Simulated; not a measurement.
Crystal: SnS.

```
Sn S
1.0
     0.00000    2.90000    2.90000
     2.90000    0.00000    2.90000
     2.90000    2.90000    0.00000
Sn S
1 1
Direct
  0.50000 0.50000 0.50000
  0.00000 0.00000 0.00000
```

Measurements of this composition are mostly on another form, of space group No. 62.

```yaml
Program: an electronic-structure code
Task: relaxation of cell and atoms
Functional: PBE
Potentials_or_basis: built-in PAW
Cutoff: "420 eV (not typed: the program's choice for these potentials)"
k_mesh: 8 × 8 × 8
Occupations: fermi-dirac, width 0.05 eV
Spin: no spin polarisation
```

At the start: volume 24.39 Å³/atom.

**Question.** How do energy, volume and symmetry change on relaxing?

**Answer.** It ends after 4 steps and the volume is 24.97 Å³/atom (+2.4 %); space group Fm-3m (No. 225, to 0.05 Å).

Step by step:
| step | energy change (eV) | largest force (eV/Å) | volume (Å³) |
| --- | --- | --- | --- |
| 1 | 0.0000 | 0.0000 | 48.78 |
| 2 | -0.0031 | 0.0000 | 50.50 |
| 3 | -0.0043 | 0.0000 | 49.93 |
| 4 | -0.0045 | 0.0000 | 49.93 |

Final structure:
```
Sn S
1.0
     0.00000    2.92272    2.92272
     2.92272    0.00000    2.92272
     2.92272    2.92272    0.00000
Sn S
1 1
Direct
  0.50000 0.50000 0.50000
  0.00000 0.00000 0.00000
```

Caveat: the plane-wave basis is chosen anew once the cell has moved, so the energies of steps on either side of that aren't comparable.

Timing: the PBE cell relaxation behind this (2 atoms in its input) took 3.3 s on 2 threads of Arm Neoverse V1, with a peak memory of 0.32 GiB. Command: `dft run input.yaml --threads 2 --pin off --max-ram 5632MiB --backend cpu --events-out ev --progress --plain --runs-dir out`. The host was shared with other jobs. The program was a development build.
